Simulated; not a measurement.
Crystal: LiSi.

```
Si Li
1.0
     0.00000    3.11061    3.11061
     3.11061    0.00000    3.11061
     3.11061    3.11061    0.00000
Si Li
2 2
Direct
  0.50000 0.50000 0.50000
  0.75000 0.75000 0.75000
  0.25000 0.25000 0.25000
  0.00000 0.00000 0.00000
```

The cell comes from a database or a generator and needn't be the stable form of this composition.

| Item | Value |
| --- | --- |
| Program | unnamed code |
| Task | relaxation of cell and atoms |
| Functional | PBEsol |
| Potentials or basis | built-in PAW |
| Cutoff | 420 eV (not typed: the program's choice for these potentials) |
| k mesh | 7 × 7 × 7 |
| Occupations | fermi-dirac, width 0.05 eV |
| Spin | no spin polarisation |

At the start: volume 15.05 Å³/atom.

Question: Where does the relaxation end?

Answer: It ends after 4 steps and the volume is 14.55 Å³/atom (-3.3 %); space group Fd-3m (No. 227, to 0.05 Å).

Step by step:
```tsv
step	energy change (eV)	largest force (eV/Å)	volume (Å³)
1	0.0000	0.0000	60.20
2	-0.0084	0.0000	58.60
3	-0.0088	0.0000	58.21
4	-0.0086	0.0000	58.21
```

Final structure:
```
Si Li
1.0
     0.00000    3.07610    3.07610
     3.07610    0.00000    3.07610
     3.07610    3.07610    0.00000
Si Li
2 2
Direct
  0.50000 0.50000 0.50000
  0.75000 0.75000 0.75000
  0.25000 0.25000 0.25000
  0.00000 0.00000 0.00000
```

Caveat: the plane-wave basis is chosen anew once the cell has moved, so the energies of steps on either side of that aren't comparable; the PAW data sets come from PBE, with cores solved anew for the run's functional, which leaves a small shift of forces and pressure.

The PBEsol cell relaxation behind this (4 atoms in its input) took 2.4 s of wall time on 2 threads of Arm Neoverse V2, with a peak memory of 0.31 GiB. The command was `dft run input.yaml --threads 2 --pin off --max-ram 5632MiB --backend cpu --events-out ev --progress --plain --runs-dir out`. The host was shared, and the program was a development build.
